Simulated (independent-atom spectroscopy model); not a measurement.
Calculated thin-foil intensities (RBEB ionisation, xraylib yields and rates) for an ideal detector. Only a fixed set of main lines is modelled (Kα, Kβ; from Sc Lℓ, Lη, Lα, Lβ1-4,6,15, Lγ1-3; from Gd Mα and Mβ, which are rough), and Siegbahn partners within 80 eV are merged at their weighted mean. Lines under 0.5 % are left out. Conditions: 120 keV beam, spectrum up to 20 keV.

**Question.** Every element of the compound shows at least one peak. Which elements are present, and in what ratio?

```
energy (keV)  relative intensity
       0.677               100.0
       2.016                 1.4
       2.293                36.4
       2.395                13.1
       2.467                 2.9
       2.518                 1.2
      17.374                 4.6
      17.479                 8.8
      19.601                 2.3
```

In this model the signal per atom, relative to the largest, is 0.550 for the peak at 0.677, 1.00 for the peak at 2.293.

**Answer.** MoF₅. Assignments: 0.677 F Kα1,2, 2.016 Mo Lℓ, 2.293 Mo Lα1,2, 2.395 Mo Lβ1, 2.467 Mo Lβ3,4, 2.518 Mo Lβ2,15, 17.374 Mo Kα2, 17.479 Mo Kα1, 19.601 Mo Kβ1,3. Intensity over signal per atom gives F 100.0/0.550 ≈ 180, Mo 36.4/1.00 ≈ 36, in the ratio 5 : 1.
